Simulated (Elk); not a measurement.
# BeS: TB-mBJ and further runs

Aim: an all-electron ground state, then a pass on a fine mesh and the responses that follow from it, each started from the saved state. Runs: TB-mBJ in place of PBEsol (Elk); TB-mBJ, volume scaled by 0.98 (Elk); TB-mBJ, volume scaled by 1.02 (Elk).

The COD entry's cell or inner coordinates are ideal or old and differ from later refinements, so a difference from it is no clean test against experiment.

Method: DFT TB-mBJ, all-electron APW+lo, scalar-relativistic unless said, in Elk 11.2.3 (patched build).

## 1. The starting structure

Symmetry: F-43m, No. 216, cubic system. Conventional cell: a = 4.850 Å, b = 4.850 Å, c = 4.850 Å, α = 90.00°, β = 90.00°, γ = 90.00°. Be (site symmetry -43m) is surrounded by 4 S at 2.10 Å. S (site symmetry -43m) is surrounded by 4 Be at 2.10 Å.

Structure file:

```
CELL_PARAMETERS angstrom
0.00000 2.42500 2.42500
2.42500 0.00000 2.42500
2.42500 2.42500 0.00000
ATOMIC_POSITIONS crystal
Be 0.00000 0.00000 0.00000
S 0.75000 0.75000 0.75000
```

Cartesian axes are those of the input's lattice vectors. The structure goes back to a database entry.

## 2. TB-mBJ in place of PBEsol, ground state, Elk

elk.in

```
tasks
  0

xctype
  100 208 12

rgkmax
  7.5

gmaxvr
  14.0

lmaxapw
  9

lmaxo
  7

lmaxi
  2

nrmtscf
  1.5

lradstp
  4

nempty
  5

epspot
  0.6

epsengy
  1e-07

maxscl
  120

swidth
  0.001

mixtype
  1

beta0
  0.15

sppath
  './'

avec
  0.00000000000 4.58258585222 4.58258585222
  4.58258585222 0.00000000000 4.58258585222
  4.58258585222 4.58258585222 0.00000000000

atoms
  2
  'Be.in'
  1
  0.000000000000 0.000000000000 0.000000000000   0.000 0.000 0.000
  'S.in'
  1
  0.750000000000 0.750000000000 0.750000000000   0.000 0.000 0.000

ngridk
  8 8 8
```

The species files are Elk's own, with muffin-tin radii of Be 1.63, S 2 bohr and local orbitals added for S d.

Launch:

```console
$ OMP_NUM_THREADS=1 elk
```

The terminal shows:

```text
┌─────────────────────────────────┐
│ Elk code version 11.2.3 started │
└─────────────────────────────────┘

Info(readinput): the functional depends on the density's gradient
 twice the muffin-tin radial points are taken where nrmtscf is not given

┌──────────────────┐
│ Current task : 0 │
└──────────────────┘

Warning(gndstate): core states of species 1 leak from the muffin-tin :   0.2123787987E-02

Warning(gndstate): core states of species 2 leak from the muffin-tin :   0.2475078828E-03

┌──────────────────┐
│ Elk code stopped │
└──────────────────┘
```

INFO.OUT:

```text
┌─────────────────────────┐
│ Elk code version 11.2.3 │
└─────────────────────────┘

All units are atomic (Hartree, Bohr, etc.)

┌─────────────────────────────────────────────────┐
│ Ground-state run starting from atomic densities │
└─────────────────────────────────────────────────┘

Lattice vectors :
   0.000000000       4.582585852       4.582585852
   4.582585852       0.000000000       4.582585852
   4.582585852       4.582585852       0.000000000

Reciprocal lattice vectors :
 -0.6855502013      0.6855502013      0.6855502013
  0.6855502013     -0.6855502013      0.6855502013
  0.6855502013      0.6855502013     -0.6855502013

Unit cell volume      :    192.4694590
Brillouin zone volume :    1.288777008

Muffin-tin inner radius fraction :   0.1000000000E-01

Nuclei treated as point charges

Species : 1 (Be)
 parameters loaded from : Be.in
 name : beryllium
 nuclear charge    :   -4.000000000
 electronic charge :    4.000000000
 atomic mass :    16428.20280
 muffin-tin radius :    1.630000000
 number of radial points in muffin-tin :    449
 inner part over the whole radius :   0.8843509588E-02
 number on inner part of muffin-tin    :    305
 approximate nuclear radius :   0.4290726161E-04
 number of mesh points to nuclear radius :    128
 atomic positions (lattice), magnetic fields (Cartesian) :
  1 :   0.00000000  0.00000000  0.00000000    0.00000000  0.00000000  0.00000000

Species : 2 (S)
 parameters loaded from : S.in
 name : sulphur
 nuclear charge    :   -16.00000000
 electronic charge :    16.00000000
 atomic mass :    58450.91931
 muffin-tin radius :    2.000000000
 number of radial points in muffin-tin :    597
 inner part over the whole radius :   0.9963187155E-02
 number on inner part of muffin-tin    :    421
 approximate nuclear radius :   0.6195814986E-04
 number of mesh points to nuclear radius :    201
 atomic positions (lattice), magnetic fields (Cartesian) :
  1 :   0.75000000  0.75000000  0.75000000    0.00000000  0.00000000  0.00000000

Total number of atoms per unit cell :    2
Total muffin-tin volume :    51.65091225
 ratio of muffin-tin to unit cell volume :   0.2683590036

Spin treatment :
 spin-unpolarised

Number of Bravais lattice symmetries :   48
Number of crystal symmetries         :   24
Crystal has no inversion symmetry
Complex Hermitian eigensolver will be used

k-point grid :      8     8     8
k-point offset :    0.000000000       0.000000000       0.000000000
k-point set is reduced with full crystal symmetry group
Total number of k-points :       43

Muffin-tin radius times maximum |G+k| :    7.500000000
 using average radius
Maximum |G+k| for APW functions       :    4.132231405
Maximum (1/2)|G+k|²                   :    8.537668192
Maximum |G| for potential and density :    14.00000000
Constant for pseudocharge density :    7
 order of it for each species :   14  14
 order of it for pair densities of each species (exact exchange by exxq0 0: 15) :    9  14
Radial integration step length :    4

G-vector grid sizes :     30    30    30
Number of G-vectors :     8873

Maximum angular momentum used for
 APW functions            :    9
 outer part of muffin-tin :    7
 inner part of muffin-tin :    2

Total nuclear charge    :   -20.00000000
Total core charge       :    12.00000000
Total valence charge    :    8.000000000
Total excess charge     :    0.000000000
Total electronic charge :    20.00000000

Effective Wigner radius, rₛ :    1.319515229

Number of empty states         :     10
Total number of valence states :     15
Total number of core states    :     12

Third-order local-orbitals added for an l without core states : T
Total number of local-orbitals :     22

Using Libxc version 7.0.0
Exchange-correlation functional :    100   208    12
 mgga_x_tb09; lda_c_pw
 gradient requirement :    6
 meta-GGA
 potential-only functional

Smearing type :    3
 Fermi-Dirac
Smearing width :   0.1000000000E-02
Effective electronic temperature (K) :    315.7750248

Mixing type :    1
 Adaptive linear mixing

Kohn-Sham potential initialised from atomic data

┌──────────────────────────────┐
│ Self-consistent loop started │
└──────────────────────────────┘

┌─────────────────┐
│ Loop number : 1 │
└─────────────────┘

Energies :
 Fermi                       :    -0.34157333248474
 sum of occupied eigenvalues :     -257.61783506064
 electron kinetic            :      424.82714295276
 core electron kinetic       :      404.89116649978
 Coulomb                     :     -820.55928380812
 Coulomb potential           :     -613.67286948641
 nuclear-nuclear             :     -73.633661007140
 electron-nuclear            :     -881.26093802030
 Hartree                     :      134.33531521933
 Madelung                    :     -513.72284906491
 xc potential                :     -68.772108526979
 exchange                    :      0.0000000000000
 correlation                 :      0.0000000000000
 electron entropic           :    -0.20394945867572E-11
 total energy                :     -395.73214085536

Density of states at Fermi energy :   0.1000008521E-06
 (states/Hartree/unit cell)

Estimated indirect band gap :   0.2517254174
 from k-point 1 to k-point 27
Estimated direct band gap   :   0.2658681150
 at k-point 1

Charges :
 core                        :    12.00000000
 valence                     :    8.000000000
 interstitial                :    2.230848108
 muffin-tins (core leakage)
  species : 1 (Be)
   atom 1                    :    2.456470041     (  0.1633640218E-02)
  species : 2 (S)
   atom 1                    :    15.31268185     (  0.8541960849E-04)
 total in muffin-tins        :    17.76915189
 total calculated charge     :    19.99827210
 total charge                :    20.00000000
 error                       :   0.1727904661E-02

Tran-Blaha '09 constant c :    1.322199992

[... loops left out ...]

┌──────────────────┐
│ Loop number : 17 │
└──────────────────┘

Energies :
 Fermi                       :     0.17003002130295
 sum of occupied eigenvalues :     -231.57472915539
 electron kinetic            :      417.29464830867
 core electron kinetic       :      403.27921508645
 Coulomb                     :     -802.61357697961
 Coulomb potential           :     -609.52696831858
 nuclear-nuclear             :     -73.633661007140
 electron-nuclear            :     -849.58899484951
 Hartree                     :      120.60907887705
 Madelung                    :     -497.85009282032
 xc potential                :     -39.342409145473
 exchange                    :      0.0000000000000
 correlation                 :      0.0000000000000
 electron entropic           :    -0.19660946501491E-11
 total energy                :     -385.31892867094

Density of states at Fermi energy :   0.1000005636E-06
 (states/Hartree/unit cell)

Estimated indirect band gap :   0.1520869344
 from k-point 1 to k-point 27
Estimated direct band gap   :   0.2411668684
 at k-point 1

Charges :
 core                        :    12.00000000
 valence                     :    8.000000000
 interstitial                :    3.362732925
 muffin-tins (core leakage)
  species : 1 (Be)
   atom 1                    :    2.542748281     (  0.2123787987E-02)
  species : 2 (S)
   atom 1                    :    14.09451879     (  0.2475078828E-03)
 total in muffin-tins        :    16.63726707
 total calculated charge     :    19.99757658
 total charge                :    20.00000000
 error                       :   0.2423421269E-02

Tran-Blaha '09 constant c :    1.217378222

┌──────────────────────────────┐
│ Self-consistent loop stopped │
└──────────────────────────────┘

Warning : core states of species 1 leak from the muffin-tin :   0.2123787987E-02

Warning : core states of species 2 leak from the muffin-tin :   0.2475078828E-03

Wrote STATE.OUT
```

Run time: 26 s. Hardware: 1 thread of Arm Neoverse V2, shared host; peak memory 0.05 GiB.

Gap on this mesh: 4.138 eV, least direct gap 6.562 eV.

The TB-mBJ parameter c is 1.217.

## 3. TB-mBJ in place of PBEsol, fine mesh, Elk

Changes to elk.in since step 2:

```diff
@@ -1,3 +1,4 @@
 tasks
-  0
+  1
+  120
 
@@ -28,3 +29,3 @@
 nempty
-  5
+  10
 
@@ -37,3 +38,3 @@
 maxscl
-  120
+  1
 
@@ -47,2 +48,8 @@
   0.15
+
+lorbcnd
+  .true.
+
+nxlo
+  3
 
@@ -66,2 +73,2 @@
 ngridk
-  8 8 8
+  16 16 16
```

Launch:

```console
$ OMP_NUM_THREADS=1 elk
```

The terminal shows:

```text
┌─────────────────────────────────┐
│ Elk code version 11.2.3 started │
└─────────────────────────────────┘

Info(readinput): the functional depends on the density's gradient
 twice the muffin-tin radial points are taken where nrmtscf is not given

┌──────────────────┐
│ Current task : 1 │
└──────────────────┘

Warning(gndstate): core states of species 1 leak from the muffin-tin :   0.2123788082E-02

Warning(gndstate): core states of species 2 leak from the muffin-tin :   0.2475078877E-03

┌────────────────────┐
│ Current task : 120 │
└────────────────────┘

Info(writepmat):
 momentum matrix elements written to file PMAT.OUT

┌──────────────────┐
│ Elk code stopped │
└──────────────────┘
```

INFO.OUT:

```text
┌─────────────────────────┐
│ Elk code version 11.2.3 │
└─────────────────────────┘

All units are atomic (Hartree, Bohr, etc.)

┌──────────────────────────────────────────┐
│ Ground-state run resuming from STATE.OUT │
└──────────────────────────────────────────┘

Lattice vectors :
   0.000000000       4.582585852       4.582585852
   4.582585852       0.000000000       4.582585852
   4.582585852       4.582585852       0.000000000

Reciprocal lattice vectors :
 -0.6855502013      0.6855502013      0.6855502013
  0.6855502013     -0.6855502013      0.6855502013
  0.6855502013      0.6855502013     -0.6855502013

Unit cell volume      :    192.4694590
Brillouin zone volume :    1.288777008

Muffin-tin inner radius fraction :   0.1000000000E-01

Nuclei treated as point charges

Species : 1 (Be)
 parameters loaded from : Be.in
 name : beryllium
 nuclear charge    :   -4.000000000
 electronic charge :    4.000000000
 atomic mass :    16428.20280
 muffin-tin radius :    1.630000000
 number of radial points in muffin-tin :    449
 inner part over the whole radius :   0.8843509588E-02
 number on inner part of muffin-tin    :    305
 approximate nuclear radius :   0.4290726161E-04
 number of mesh points to nuclear radius :    128
 atomic positions (lattice), magnetic fields (Cartesian) :
  1 :   0.00000000  0.00000000  0.00000000    0.00000000  0.00000000  0.00000000

Species : 2 (S)
 parameters loaded from : S.in
 name : sulphur
 nuclear charge    :   -16.00000000
 electronic charge :    16.00000000
 atomic mass :    58450.91931
 muffin-tin radius :    2.000000000
 number of radial points in muffin-tin :    597
 inner part over the whole radius :   0.9963187155E-02
 number on inner part of muffin-tin    :    421
 approximate nuclear radius :   0.6195814986E-04
 number of mesh points to nuclear radius :    201
 atomic positions (lattice), magnetic fields (Cartesian) :
  1 :   0.75000000  0.75000000  0.75000000    0.00000000  0.00000000  0.00000000

Total number of atoms per unit cell :    2
Total muffin-tin volume :    51.65091225
 ratio of muffin-tin to unit cell volume :   0.2683590036

Spin treatment :
 spin-unpolarised

Number of Bravais lattice symmetries :   48
Number of crystal symmetries         :   24
Crystal has no inversion symmetry
Complex Hermitian eigensolver will be used

k-point grid :     16    16    16
k-point offset :    0.000000000       0.000000000       0.000000000
k-point set is reduced with full crystal symmetry group
Total number of k-points :      245

Muffin-tin radius times maximum |G+k| :    7.500000000
 using average radius
Maximum |G+k| for APW functions       :    4.132231405
Maximum (1/2)|G+k|²                   :    8.537668192
Maximum |G| for potential and density :    14.00000000
Constant for pseudocharge density :    7
 order of it for each species :   14  14
 order of it for pair densities of each species (exact exchange by exxq0 0: 15) :    9  14
Radial integration step length :    4

G-vector grid sizes :     30    30    30
Number of G-vectors :     8873

Maximum angular momentum used for
 APW functions            :    9
 outer part of muffin-tin :    7
 inner part of muffin-tin :    2

Total nuclear charge    :   -20.00000000
Total core charge       :    12.00000000
Total valence charge    :    8.000000000
Total excess charge     :    0.000000000
Total electronic charge :    20.00000000

Effective Wigner radius, rₛ :    1.319515229

Number of empty states         :     20
Total number of valence states :     25
Total number of core states    :     12

Conduction state local-orbitals added automatically
Third-order local-orbitals added for an l without core states : F
Total number of local-orbitals :    190

Using Libxc version 7.0.0
Exchange-correlation functional :    100   208    12
 mgga_x_tb09; lda_c_pw
 gradient requirement :    6
 meta-GGA
 potential-only functional

Smearing type :    3
 Fermi-Dirac
Smearing width :   0.1000000000E-02
Effective electronic temperature (K) :    315.7750248

Mixing type :    1
 Adaptive linear mixing

Potential read in from STATE.OUT

┌──────────────────────────────┐
│ Self-consistent loop started │
└──────────────────────────────┘

┌─────────────────┐
│ Loop number : 1 │
└─────────────────┘

Reached self-consistent loops maximum

Energies :
 Fermi                       :     0.16884599289472
 sum of occupied eigenvalues :     -231.57562402834
 electron kinetic            :      417.29846876492
 core electron kinetic       :      403.27724920745
 Coulomb                     :     -802.61871374731
 Coulomb potential           :     -609.52332436886
 nuclear-nuclear             :     -73.633661007140
 electron-nuclear            :     -849.60277216639
 Hartree                     :      120.61771942622
 Madelung                    :     -497.85705156288
 xc potential                :     -39.350768424394
 exchange                    :      0.0000000000000
 correlation                 :      0.0000000000000
 electron entropic           :    -0.19742586409996E-11
 total energy                :     -385.32024498240

Density of states at Fermi energy :   0.1000004051E-06
 (states/Hartree/unit cell)

Estimated indirect band gap :   0.1521742662
 from k-point 1 to k-point 101
Estimated direct band gap   :   0.2411190377
 at k-point 1

Charges :
 core                        :    12.00000000
 valence                     :    8.000000000
 interstitial                :    3.362166093
 muffin-tins (core leakage)
  species : 1 (Be)
   atom 1                    :    2.542860376     (  0.2123788082E-02)
  species : 2 (S)
   atom 1                    :    14.09497353     (  0.2475078877E-03)
 total in muffin-tins        :    16.63783391
 total calculated charge     :    19.99756695
 total charge                :    20.00000000
 error                       :   0.2433048431E-02

Tran-Blaha '09 constant c :    1.217762673

┌──────────────────────────────┐
│ Self-consistent loop stopped │
└──────────────────────────────┘

Warning : core states of species 1 leak from the muffin-tin :   0.2123788082E-02

Warning : core states of species 2 leak from the muffin-tin :   0.2475078877E-03
```

Wall time 27 s (1 thread of Arm Neoverse V2, shared host); peak memory 0.11 GiB.

Gap on this mesh: 4.141 eV, least direct gap 6.561 eV.

The TB-mBJ parameter c is 1.218.

Levels at named points (eV over the valence top; four bands under the gap, four over):

```tsv
point	v4	v3	v2	v1	c1	c2	c3	c4
Γ	-13.53	0.00	0.00	0.00	6.56	6.56	6.56	7.25
L	-11.97	-5.43	-0.94	-0.94	6.35	7.37	7.37	12.63
K	-11.46	-4.33	-3.75	-2.00	5.26	8.18	11.55	12.12
X	-11.44	-4.77	-2.43	-2.43	4.14	5.60	14.00	14.00
W	-11.39	-4.07	-3.55	-3.01	7.21	8.70	9.58	9.59
```

## 4. TB-mBJ in place of PBEsol, optics, Elk

Changes to elk.in since step 3:

```diff
@@ -1,4 +1,3 @@
 tasks
-  1
-  120
+  121
 
@@ -38,6 +37,6 @@
 maxscl
-  1
+  120
 
 swidth
-  0.001
+  0.004
 
@@ -54,2 +53,5 @@
   3
+
+intraband
+  .false.
 
@@ -74 +76,10 @@
   16 16 16
+
+wplot
+  100 100 0
+  0.007350 0.742336
+
+optcomp
+  1 1
+  2 2
+  3 3
```

Launch:

```console
$ OMP_NUM_THREADS=1 elk
```

Standard output:

```text
┌─────────────────────────────────┐
│ Elk code version 11.2.3 started │
└─────────────────────────────────┘

Info(readinput): the functional depends on the density's gradient
 twice the muffin-tin radial points are taken where nrmtscf is not given

┌────────────────────┐
│ Current task : 121 │
└────────────────────┘

Info(dielectric):
 dielectric tensor written to EPSILON_ij.OUT
 optical conductivity written to SIGMA_ij.OUT
 for components
  i = 1, j = 1
  i = 2, j = 2
  i = 3, j = 3

┌──────────────────┐
│ Elk code stopped │
└──────────────────┘
```

Run time: 6 s. Hardware: 1 thread of Arm Neoverse V2, shared host; peak memory 0.04 GiB.

Dielectric function (independent particles; smoothed further over energy, so single values depart from the program's file; independent particles, no excitons); n, R and the loss function are for light polarised along x:

```tsv
E (eV)	Re εxx	Im εxx	n	R	loss
1.0	4.91	0.01	2.22	0.143	0.001
1.8	5.04	0.02	2.24	0.147	0.001
2.6	5.27	0.04	2.30	0.155	0.001
3.4	5.63	0.06	2.37	0.166	0.002
4.2	6.22	0.10	2.49	0.183	0.003
5.0	7.21	0.18	2.69	0.209	0.004
5.8	9.30	0.49	3.05	0.256	0.006
6.6	13.72	4.54	3.75	0.346	0.022
7.4	10.24	14.45	3.74	0.429	0.046
8.2	-0.31	13.72	2.59	0.479	0.073
9.0	-2.90	9.22	1.84	0.487	0.099
9.8	-3.81	5.51	1.20	0.524	0.123
10.6	-2.79	4.14	1.05	0.481	0.166
11.4	-2.49	2.61	0.75	0.510	0.200
12.2	-1.78	2.46	0.79	0.436	0.267
13.0	-1.81	1.89	0.64	0.479	0.276
13.8	-1.44	1.47	0.56	0.467	0.347
14.6	-1.28	1.06	0.44	0.505	0.385
15.4	-1.00	0.89	0.41	0.478	0.497
16.2	-0.78	0.70	0.37	0.470	0.641
17.0	-0.64	0.54	0.31	0.491	0.767
17.8	-0.41	0.47	0.33	0.427	1.197
18.6	-0.34	0.35	0.27	0.466	1.467
19.4	-0.13	0.32	0.33	0.341	2.704
```

## 5. TB-mBJ in place of PBEsol, band lines, Elk

Changes to elk.in since step 4:

```diff
@@ -1,3 +1,3 @@
 tasks
-  121
+  20
 
@@ -40,3 +40,3 @@
 swidth
-  0.004
+  0.001
 
@@ -53,5 +53,2 @@
   3
-
-intraband
-  .false.
 
@@ -77,9 +74,5 @@
 
-wplot
-  100 100 0
-  0.007350 0.742336
-
-optcomp
-  1 1
-  2 2
-  3 3
+plot1d
+  2 9
+  0.5000000000 0.4845619705 -0.0154380295
+  0.5000000000 0.5154380295 0.0154380295
```

Launch:

```console
$ OMP_NUM_THREADS=1 elk
```

The terminal shows:

```text
┌─────────────────────────────────┐
│ Elk code version 11.2.3 started │
└─────────────────────────────────┘

Info(readinput): the functional depends on the density's gradient
 twice the muffin-tin radial points are taken where nrmtscf is not given

┌───────────────────┐
│ Current task : 20 │
└───────────────────┘

Info(bandstr):
 Band structure plot written to BAND.OUT

 Fermi energy is at zero in plot

 Vertex location lines written to BANDLINES.OUT

┌──────────────────┐
│ Elk code stopped │
└──────────────────┘
```

Wall time 9.4 s (1 thread of Arm Neoverse V2, shared host); peak memory 0.04 GiB.

Masses from fits along short lines (electron masses, negative for holes):

```tsv
side	k	direction	branch	mass
conduction	(0.500, 0.500, 0.000)	100	1	0.316
conduction	(0.500, 0.500, 0.000)	001	1	0.871
conduction	(0.500, 0.500, 0.000)	110	1	0.316
conduction	(0.500, 0.500, 0.000)	111	1	0.402
valence	(0.000, 0.000, 0.000)	100	3	-0.394
valence	(0.000, 0.000, 0.000)	100	2	-0.662
valence	(0.000, 0.000, 0.000)	100	1	-0.662
valence	(0.000, 0.000, 0.000)	001	3	-0.394
valence	(0.000, 0.000, 0.000)	001	2	-0.662
valence	(0.000, 0.000, 0.000)	001	1	-0.662
valence	(0.000, 0.000, 0.000)	110	3	-0.260
valence	(0.000, 0.000, 0.000)	110	2	-0.660
valence	(0.000, 0.000, 0.000)	110	1	-4.698
valence	(0.000, 0.000, 0.000)	111	3	-0.234
valence	(0.000, 0.000, 0.000)	111	2	-1.546
valence	(0.000, 0.000, 0.000)	111	1	-1.546
```

[end of part 1 of 2]
